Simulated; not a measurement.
# InTe under changes of volume

One of the cells (29.218 Å³/atom); the others are scaled copies at fixed shape and fractional positions:

```
CELL_PARAMETERS angstrom
0.00000 3.08000 3.08000
3.08000 0.00000 3.08000
3.08000 3.08000 0.00000
ATOMIC_POSITIONS crystal
Te 0.50000 0.50000 0.50000
In 0.00000 0.00000 0.00000
```

| Item | Value |
| --- | --- |
| Program | unnamed code |
| Functional | LDA |
| Potentials or basis | all-electron LAPW, scalar-relativistic |
| Cutoff | 199 eV (chosen from the basis error) |
| Basis error allowed | 0.001 eV/atom |
| k mesh | 8 × 8 × 8 |
| Occupations | fermi-dirac, width 0.05 eV |
| Spin | no spin polarisation |

```tsv
volume (Å³/atom)	energy over the lowest point (meV/atom)	pressure (GPa)
27.465	5.71	2.0
28.049	0.71	0.8
28.634	0.00	-0.3
29.218	?	?
29.802	9.36	-2.2
30.387	18.63	-2.9
30.971	30.55	-3.6
```

Task: What does the run at 29.218 Å³/atom give?

Result: Energy over the lowest point 3.02 meV/atom; pressure -1.3 GPa.

Worked out: A Birch-Murnaghan fit of order 3 (a polynomial in V^(-2/3)) to the other rows has its minimum at 28.45 Å³/atom with B0 = V·E''(V) = 52 GPa and B' = 4.9. It gives 3.01 meV/atom at 29.218 Å³/atom, against the run's 3.02, and -dE/dV = -1.3 GPa, against -1.3.

Energies are extrapolated to zero smearing.

Time and hardware: 7 timed runs behind this (LDA single point; inputs of 2 atoms) took 6.2 to 7.2 s of wall time each (median 6.7 s), on one thread of Arm Neoverse V2. Launch command: `dft run input.yaml --threads 1 --pin off --max-ram 3072MiB --backend cpu --events-out ev --progress --plain --runs-dir out`. The hosts were shared, and the program was a development build.
